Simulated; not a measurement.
**Forms of SiS₂: one energy to predict**

The calculation used DFT PBE, scalar-relativistic, plane waves, PAW. All cells share a 420 eV cutoff and Γ-centred k meshes spaced at most about 0.3 Å⁻¹ (about 0.25 or finer for metals, 2π included). No spin polarisation.

Temperature and zero-point effects are left out. Rows are sorted by volume; energies count from the lowest form computed. Coordination counts S atoms around Si (those within 1.25 times the shortest such distance or 1.15 times the sum of covalent radii; a plus sign parts nearer from farther groups). The table shows 5 of 23 forms computed.

| row | form | source | atoms | coordination | V (Å³/atom) | gap on mesh (eV) | ΔE (meV/atom) |
| --- | --- | --- | --- | --- | --- | --- | --- |
| 1 | P4/mmm | invented | 3 | Si 6 | 17.6 | 0 | 851 |
| 2 | Imma | invented | 6 | Si 1+2 | 21.6 | 0 | ? |
| 3 | Ibam | COD | 6 | Si 4 | 33.0 | 3.09 | 0 |
| 4 | R-3m | invented | 3 | Si 2 | 37.5 | 2.37 | 809 |
| 5 | P-4m2 | invented | 15 | Si 4 | 40.0 | 1.25 | 268 |

The cell of row 2:

Space group Imma (No. 74). a = 4.385 Å, b = 4.843 Å, c = 12.195 Å, α = 90.00°, β = 90.00°, γ = 90.00°
| atom | site | symmetry | x | y | z |
| --- | --- | --- | --- | --- | --- |
| Si | 4e | mm2 | 0.5000 | 0.2500 | 0.7024 |
| S | 4e | mm2 | 0.0000 | 0.7500 | 0.7744 |
| S | 4e | mm2 | 0.5000 | 0.2500 | 0.5239 |

Task: How far above the lowest form does the open row lie?

Result: 0.73 eV/atom, which puts it above row 5 and below row 4. Counting S atoms around Si, row 2 has Si 1+2 and the lowest form (row 3) has Si 4. Row 2 holds Si–Si chains (shortest 2.48 Å) and S–S chains (shortest 2.27 Å); in the lowest form (row 3) the shortest Si–Si distance is 2.80 Å, near bonding range too and the shortest S–S distance is 3.26 Å.

The lowest form is a structure that the Crystallography Open Database (COD) lists.

Weakly bound directions are ill-defined at this level, which has no dispersion term (Ibam, R-3m), and this can change margins and order among such cells. Kohn–Sham gaps at this level usually fall short of measured ones. The zero gap of P4/mmm may come from the functional, which often closes small gaps. Cells relaxed within their symmetry can be saddle points. Some candidate types were left out of the draw beforehand, so a known form may be missing.
